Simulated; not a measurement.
Level of theory: DFT PBE, scalar-relativistic, plane waves, PAW. All cells share a 420 eV cutoff and Γ-centred k meshes spaced at most about 0.3 Å⁻¹ (about 0.25 or finer for metals, 2π included). No spin polarisation.

All energies are static (0 K, no zero-point motion).

**Question.** Which of these relaxed structures of LiSi is the lowest in energy?
A.

```
Li Si
1.0
     1.38292    0.79843    4.34014
    -1.38292    0.79843    4.34014
     0.00000   -1.59686    4.34014
Li Si
1 1
Direct
  0.00000 0.00000 0.00000
  0.50000 0.50000 0.50000
```

B.

```
Li Si
1.0
     0.00000    2.56275    2.56275
     2.56275    0.00000    2.56275
     2.56275    2.56275    0.00000
Li Si
1 1
Direct
  0.00000 0.00000 0.00000
  0.50000 0.50000 0.50000
```

C.

```
Li Si
1.0
     2.00217   -4.65647    0.00000
     2.00217    4.65647    0.00000
     0.00000    0.00000    3.70247
Li Si
2 2
Direct
  0.86111 0.13889 0.75000
  0.13889 0.86111 0.25000
  0.57593 0.42407 0.75000
  0.42407 0.57593 0.25000
```

**Answer.** C. The next of these, A, lies 122 meV/atom higher. Forms: C CrB type, Cmcm; A CuPt (L1_1) type, R-3m; B rock salt type, Fm-3m. Counting Si atoms around Li (those within 1.25 times the shortest such distance or 1.15 times the sum of covalent radii): C has Li 7; A has Li 6; B has Li 6. C holds Si–Si chains (shortest 2.33 Å) (bonds between like non-metal atoms; other contacts aren't counted). All come from invented guesses. The lowest form computed isn't among them: it has space group I4_1/a (No. 88), 15.7 Å³/atom, is reached from a measured cell (COD) and lies 79 meV/atom below the best shown.

Cells relaxed within their symmetry can be saddle points. Some types were kept out of the candidates beforehand, so the set may lack a known form.
